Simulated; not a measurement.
LaFeO3:

```xyz
5
Lattice="3.8900 0.0000 0.0000 0.0000 3.8900 0.0000 0.0000 0.0000 3.8900" Properties=species:S:1:pos:R:3 pbc="T T T"
La    0.0000    0.0000    0.0000
Fe    1.9450    1.9450    1.9450
O     1.9450    0.0000    1.9450
O     0.0000    1.9450    1.9450
O     1.9450    1.9450    0.0000
```

Measurements of this composition are mostly on another form, of space group No. 62.

```yaml
Program: an electronic-structure code
Task: single point
Functional: PBE
Potentials_or_basis: built-in PAW
Cutoff: "420 eV (not typed: the program's choice for these potentials)"
k_mesh: 7 × 7 × 7
Occupations: fermi-dirac, width 0.05 eV
Spin: collinear spin, ferromagnetic start
Starting_moments: "[0.0, 3.0, 0.0, 0.0, 0.0] μB"
```

On this cell: pressure -2.7 GPa; largest force zero by symmetry; net moment 3.12 μB per cell; site moments La -0.00; Fe +2.60; O +0.08 μB; band gap on the k mesh none (metal or under the smearing width).

The same run follows on a disturbed copy (atoms moved at random, drawn with an rms of 0.05 Å):

```
La Fe O
1.0
     3.89000    0.00000    0.00000
     0.00000    3.89000    0.00000
     0.00000    0.00000    3.89000
La Fe O
1 1 3
Direct
  0.00087 0.00300 0.99684
  0.51004 0.48996 0.50520
  0.49630 0.99545 0.49662
  0.98784 0.50411 0.50398
  0.49144 0.51167 0.99317
```

Q: What does the disturbed cell give?

A: The energy (extrapolated to zero smearing) moves by +18.3 meV/atom; pressure -1.9 GPa; largest force 1.576 eV/Å; net moment 3.11 μB per cell; site moments La -0.00; Fe +2.53; O +0.08, +0.09 μB; band gap on the k mesh none (metal or under the smearing width).

Forces in eV/Å, atoms in the order of the input:
```
La   0.086 -0.168  0.043
Fe  -1.287  0.648 -0.639
O    0.027  0.077  0.018
O    1.092 -0.235 -0.069
O    0.081 -0.323  0.647
```

Stress tensor (GPa, compression positive):
```
-1.33  0.10 -0.06
 0.10 -2.41  0.07
-0.06  0.07 -1.89
```

Caveats: a cell with one magnetic atom can't hold antiferromagnetic order, which such compounds often take; semilocal functionals often make such compounds metallic where correlation or magnetic order opens a gap, which also shifts bond lengths.

Time and hardware: of two timed runs behind this (PBE single point; inputs of 5 atoms), the shorter took 3.4 s of wall time and the longer 47 s, on 2 threads of Arm Neoverse V2. Launch command: `dft run input.yaml --threads 2 --pin off --max-ram 5120MiB --backend cpu --events-out ev --progress --plain --runs-dir out`. The hosts were shared, and the program was a development build.
